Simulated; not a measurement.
# GaAsO₄: field gradients at two levels of theory

Cell: a refined structure from the COD, its atoms then relaxed with PBE in this cell.

```cif
data_GaAsO4
_symmetry_space_group_name_H-M 'P3_121'
_symmetry_Int_Tables_number 152
_cell_length_a 5.0170
_cell_length_b 5.0170
_cell_length_c 11.4010
_cell_angle_alpha 90.000
_cell_angle_beta 90.000
_cell_angle_gamma 120.000
loop_
_atom_site_label
_atom_site_type_symbol
_atom_site_symmetry_multiplicity
_atom_site_Wyckoff_symbol
_atom_site_fract_x
_atom_site_fract_y
_atom_site_fract_z
Ga Ga 3 a 0.4481 0.0000 0.3333
As As 3 b 0.4468 0.0000 0.8333
O7 O 6 c 0.3933 0.3212 0.3808
O13 O 6 c 0.3925 0.2986 0.8698
```

One atom of each set is listed.

First run. Computed with an electronic-structure code: DFT, PBE, plane waves and PAW, scalar-relativistic, 420 eV cutoff, Γ-centred 5×5×2 k-points, Fermi–Dirac smearing 0.02 eV.

```
site  V_zz (10²¹ V/m²)     η
  Ga             -1.81  0.69
  As             -0.70  0.42
  O7             13.89  0.57
 O13             13.99  0.50
```

Second run. The same atoms and settings, except that the gradients are read without the response of the frozen cores to their surroundings (frozen_core: stored), which the first run includes.

**Question.** Given the first result, estimate the second.

**Answer.** 

```tsv
site	V_zz	η	change of V_zz
Ga	-1.73	0.67	+0.08
As	-0.69	0.47	+0.01
O7	14.26	0.57	+0.37
O13	14.37	0.49	+0.38
```

The largest change of V_zz is on O13, from 13.99 to 14.37. In per cent, |V_zz| changes by -4 on Ga, -1 on As, +3 on O (all sites that start above 0.5).

Of two timed runs behind this (inputs of 18 atoms), the shorter took 23 s of wall time and the longer 73 s, on one thread of Intel Xeon Platinum 8375C (Ice Lake). Launch command: `dft run input.yaml --threads 1 --pin off --max-ram 2560MiB --backend cpu --events-out ev --progress --plain --runs-dir out`. The hosts were shared, so the times are rough. The program was a development build.
